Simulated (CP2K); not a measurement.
# CsBr (Fm-3m) in CP2K: a series of runs, part 2 of 2

CP2K 2026.2. Earlier steps stand in the parts before.

### Step 3. Single point, PBE

Contents of csbr_scf.inp:

```
&GLOBAL
  PROJECT csbr_scf
  RUN_TYPE ENERGY_FORCE
  PRINT_LEVEL LOW
&END GLOBAL
&FORCE_EVAL
  METHOD QS
  STRESS_TENSOR ANALYTICAL
  &DFT
    BASIS_SET_FILE_NAME BASIS_MOLOPT
    POTENTIAL_FILE_NAME GTH_POTENTIALS
    &MGRID
      CUTOFF 450
      REL_CUTOFF 60
      NGRIDS 4
    &END MGRID
    &QS
      METHOD GPW
      EPS_DEFAULT 1.0E-9
    &END QS
    &KPOINTS
      SCHEME MONKHORST-PACK 6 6 6
      GAMMA_CENTERED T
      SYMMETRY T
      SYMMETRY_BACKEND SPGLIB
    &END KPOINTS
    &SCF
      SCF_GUESS ATOMIC
      EPS_SCF 1.0E-6
      MAX_SCF 100
      ADDED_MOS 10
      CHOLESKY OFF
      EPS_EIGVAL 1.0E-7
      &DIAGONALIZATION ON
        ALGORITHM STANDARD
      &END DIAGONALIZATION
      &MIXING ON
        METHOD BROYDEN_MIXING
        ALPHA 0.4
        BETA 1.5
        NBUFFER 8
      &END MIXING
      &SMEAR ON
        METHOD FERMI_DIRAC
        ELECTRONIC_TEMPERATURE [K] 580.226
      &END SMEAR
    &END SCF
    &XC
      &XC_FUNCTIONAL
        &GGA_X_PBE
        &END GGA_X_PBE
        &GGA_C_PBE
        &END GGA_C_PBE
      &END XC_FUNCTIONAL
    &END XC
    &PRINT
      &KPOINTS ON
      &END KPOINTS
      &MULLIKEN ON
      &END MULLIKEN
      &MO ON
        ENERGIES T
        OCCUPATION_NUMBERS T
        &EACH
          QS_SCF 0
        &END EACH
        ADD_LAST NUMERIC
      &END MO
    &END PRINT
  &END DFT
  &SUBSYS
    &CELL
      ABC 5.1774854332 5.1774854332 5.1774854332
      ALPHA_BETA_GAMMA 59.9999999999 60.0000000000 60.0000000001
      PERIODIC XYZ
    &END CELL
    &COORD
      SCALED
      Cs  0.0000000000 0.0000000000 0.0000000000
      Br  0.5000000000 0.5000000000 0.5000000000
    &END COORD
    &KIND Cs
      BASIS_SET DZVP-MOLOPT-SR-GTH-q9
      POTENTIAL GTH-PADE-q9
    &END KIND
    &KIND Br
      BASIS_SET DZVP-MOLOPT-SR-GTH-q7
      POTENTIAL GTH-PADE-q7
    &END KIND
    &PRINT
      &ATOMIC_COORDINATES ON
      &END ATOMIC_COORDINATES
      &CELL ON
      &END CELL
    &END PRINT
  &END SUBSYS
  &PRINT
    &FORCES ON
    &END FORCES
    &STRESS_TENSOR ON
    &END STRESS_TENSOR
  &END PRINT
&END FORCE_EVAL
```

Potentials or basis: GTH_POTENTIALS Cs GTH-PADE-q9, Br GTH-PADE-q7; DZVP-MOLOPT-SR-GTH basis.

Run with:

```console
OMP_NUM_THREADS=1 cp2k.psmp -i csbr_scf.inp -o csbr_scf.out
```

csbr_scf.out:

```text

 CP2K| version string:                                       CP2K version 2026.2
 CP2K| Input file name                                              csbr_scf.inp

 GLOBAL| Force Environment number                                              1
 GLOBAL| Basis set file name                                        BASIS_MOLOPT
 GLOBAL| Potential file name                                      GTH_POTENTIALS
 GLOBAL| MM Potential file name                                     MM_POTENTIAL
 GLOBAL| Coordinate file name                                      __STD_INPUT__
 GLOBAL| Method name                                                        CP2K
 GLOBAL| Project name                                                   csbr_scf
 GLOBAL| Run type                                                   ENERGY_FORCE
 GLOBAL| FFT library                                                       FFTW3
[... 6 lines left out ...]
 GLOBAL| Total number of message passing processes                             1
 GLOBAL| Number of threads for this process                                    1
 GLOBAL| CPU model name                                                  UNKNOWN

[... 508 lines left out ...]
       2     Br       2          7.722026                             -0.722026
 # Total charge                             16.000000                 -0.000000

 !-----------------------------------------------------------------------------!

 ENERGY| Total FORCE_EVAL ( QS ) energy [hartree]            -33.920814768610548

 FORCES| Atomic forces [hartree/bohr]
 FORCES|   Atom     x               y               z               |f|
 FORCES|      1 -4.26750887E-15  3.99656149E-15  6.28933806E-15   8.58719448E-15
 FORCES|      2 -3.84709359E-15 -1.36056880E-15  1.05873617E-14   1.13465195E-14
 FORCES| Sum    -8.11460246E-15  2.63599269E-15  1.68766998E-14
 FORCES| Total atomic force                                       1.89107966E-14

 STRESS| Analytical stress tensor [bar]
 STRESS|                        x                   y                   z
 STRESS|      x        1.81200252400E+03  -1.80429496509E-02   2.39573851554E-02
 STRESS|      y       -1.80429496509E-02   1.81205185503E+03  -2.64885875302E-01
 STRESS|      z        2.39573851554E-02  -2.64885875302E-01   1.81257068309E+03
 STRESS| 1/3 Trace                                             1.81220835404E+03
 STRESS| Determinant                                           5.95147154965E+09

 STRESS| Eigenvectors and eigenvalues of the analytical stress tensor [bar]
 STRESS|                        1                   2                   3
 STRESS| Eigenvalues   1.81193963800E+03   1.81200215672E+03   1.81268326740E+03
 STRESS|      x           0.118194861113      0.992072794629      0.042679561421
 STRESS|      y           0.917192105105     -0.092601630544     -0.387535263368
 STRESS|      z           0.380510994768     -0.084950033415      0.920866371784
```

It took 26 s on 1 thread of Arm Neoverse V1, shared host; peak memory 0.39 GiB.

What came out:

* Free energy: -923.0323 eV
* Pressure: 0.2 GPa
* Band gap on the k mesh: 4.49 eV, direct
* Mulliken charges: Cs +0.72; Br -0.72 e

Levels at points of the mesh, in eV from the valence-band top:
| k point | band 6 | band 7 | band 8 | band 9 | band 10 | band 11 |
| --- | --- | --- | --- | --- | --- | --- |
| (0.00, 0.00, 0.00) | 0.00 | 0.00 | 0.00 | 4.49 | 8.41 | 8.41 |
| (0.00, 0.00, 0.50) | -0.68 | -0.33 | -0.33 | 7.00 | 7.72 | 9.02 |
| (0.00, 0.50, 0.50) | -0.15 | -0.04 | -0.04 | 6.90 | 8.69 | 8.91 |

Caveat: Mulliken charges move with the basis; the potentials were made for another functional, which shifts forces and pressure; spin-orbit coupling is left out, which moves the levels of the heavy elements; the basis of atomic orbitals isn't converged, which shifts pressures, moduli and gaps.

### Step 4. Single point, PBE

csbr_scf.inp, as its differences from that of step 3:

```diff
@@ -83,3 +83,3 @@
       BASIS_SET DZVP-MOLOPT-SR-GTH-q9
-      POTENTIAL GTH-PADE-q9
+      POTENTIAL GTH-BLYP-q9
     &END KIND
@@ -87,3 +87,3 @@
       BASIS_SET DZVP-MOLOPT-SR-GTH-q7
-      POTENTIAL GTH-PADE-q7
+      POTENTIAL GTH-BLYP-q7
     &END KIND
```

Potentials or basis: GTH_POTENTIALS Cs GTH-BLYP-q9, Br GTH-BLYP-q7; DZVP-MOLOPT-SR-GTH basis.

Run with:

```console
OMP_NUM_THREADS=1 cp2k.psmp -i csbr_scf.inp -o csbr_scf.out
```

Wall time 26 s (1 thread of Arm Neoverse V1, shared host); peak memory 0.39 GiB.

Results (log left out):

```yaml
Free_energy: -915.7657 eV
Pressure: 0.5 GPa
Band_gap_on_the_k_mesh: 4.41 eV, direct
Mulliken_charges: Cs +0.72; Br -0.72 e
```

Levels at points of the mesh, in eV from the valence-band top:
| k point | band 5 | band 6 | band 7 | band 8 | band 9 | band 10 | band 11 | band 12 |
| --- | --- | --- | --- | --- | --- | --- | --- | --- |
| (0.00, 0.00, 0.00) | -6.18 | 0.00 | 0.00 | 0.00 | 4.41 | 8.41 | 8.41 | 8.56 |
| (0.00, 0.00, 0.50) | -6.19 | -0.71 | -0.35 | -0.35 | 6.98 | 7.69 | 9.06 | 9.06 |
| (0.00, 0.50, 0.50) | -6.30 | -0.13 | -0.03 | -0.03 | 6.81 | 8.69 | 8.92 | 9.72 |

Caveat: Mulliken charges move with the basis; the potentials were made for another functional, which shifts forces and pressure; spin-orbit coupling is left out, which moves the levels of the heavy elements; the basis of atomic orbitals isn't converged, which shifts pressures, moduli and gaps.

### Step 5. Summary

| potentials or basis | gap on the mesh (eV) | pressure (GPa) |
| --- | --- | --- |
| GTH_POTENTIALS Cs GTH-PBE-q9, Br GTH-PBE-q7; DZVP-MOLOPT-SR-GTH basis | 4.44 | 0.4 |
| GTH_POTENTIALS Cs GTH-PADE-q9, Br GTH-PADE-q7; DZVP-MOLOPT-SR-GTH basis | 4.49 | 0.2 |
| GTH_POTENTIALS Cs GTH-BLYP-q9, Br GTH-BLYP-q7; DZVP-MOLOPT-SR-GTH basis | 4.41 | 0.5 |

Alike in all rows: task single point; level PBE; no spin polarisation; cell as given; k mesh 6 × 6 × 6; smearing fermi-dirac 0.05 eV.

Caveats: spin-orbit coupling is left out, which moves the levels of the heavy elements; the basis of atomic orbitals isn't converged, which shifts pressures, moduli and gaps; the potentials were made for another functional, which shifts forces and pressure (some runs).

Absolute energies hang on the potentials; compare differences alone.
